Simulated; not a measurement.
# What spin–orbit coupling does to the bands of LuSe

```
Lu Se
1.0
     0.00000    2.78800    2.78800
     2.78800    0.00000    2.78800
     2.78800    2.78800    0.00000
Lu Se
1 1
Direct
  0.00000 0.00000 0.00000
  0.50000 0.50000 0.50000
```

Atoms are numbered in the order listed.

The cell is COD entry 1538176, as deposited and not checked against the literature; nothing was relaxed.

Levels of theory: DFT, PBE, all-electron LAPW, scalar-relativistic; DFT, PBE, all-electron LAPW, Dirac equation with spin-orbit coupling.

Settings: a Γ-centred 9×9×9 k mesh, Fermi–Dirac smearing of 0.02 eV, basis error target 1 meV/atom, no spin polarisation.

Levels between -4 and 0 eV, each run counted from its own valence-band top where it has a gap, else its Fermi level. Scalar levels are listed once for both spins; with the coupling every spinor state is counted. Levels near the edges of the range can cross them.

Q: At Γ (0.000, 0.000, 0.000) the scalar-relativistic levels are -3.02 (×3), -0.26 (×3). What are they with spin–orbit coupling?

A: -3.30 (×2), -2.84 (×4), -0.32 (×4), -0.14 (×2).

Time and hardware: of two timed runs behind this (inputs of 2 atoms), the shorter took 34 s of wall time and the longer 1.9 min, on one thread (processor not recorded). The program was a development build.
